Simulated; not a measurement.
# ZrOs: zone-centre modes under pressure

ZrOs, Pm-3m, a = 3.247 Å. The structure is a COD entry; whether it is the stable form wasn't checked. The program: PBEsol, PAW, 420 eV, Γ-centred 14×14×14 mesh on 2 atoms, Fermi-Dirac smearing 0.15 eV; no spin polarisation. Cell and atoms are relaxed at each pressure with the symmetry kept; optical modes at Γ by linear response, in cm⁻¹, the highest.

| P (GPa) | V (Å³/atom) | ω1 |
| --- | --- | --- |
| 0 | 17.115 | 185.3 |
| 2 | 16.966 | 189.1 |
| 6 | 16.686 | ? |

Task: Get the mode's Grüneisen parameter γ = −d ln ω/d ln V from the other rows and predict the missing frequency.

Result: ln(V/V0) = 0.0000, -0.0087, -0.0254; a line through ln(ω/ω0) of the 2 known rows gives ω1: γ = 2.333, predicted 196.6, computed 196.3. The miss is 0.2 %, or 3 % of the shift under pressure, so a constant γ serves at that level. In a metal these frequencies hang on the mesh and smearing.

Spin–orbit coupling is left out, which can shift energies with elements as heavy as these.

Run times: 3 timed runs behind this (PBEsol phonon) needed 55 to 59 s of wall time each, on one thread of Arm Neoverse V1. Launch command: `dft run input.yaml --threads 1 --pin off --max-ram 3072MiB --backend cpu --events-out ev --progress --plain --runs-dir out`. The hosts were shared, and the program was a development build.
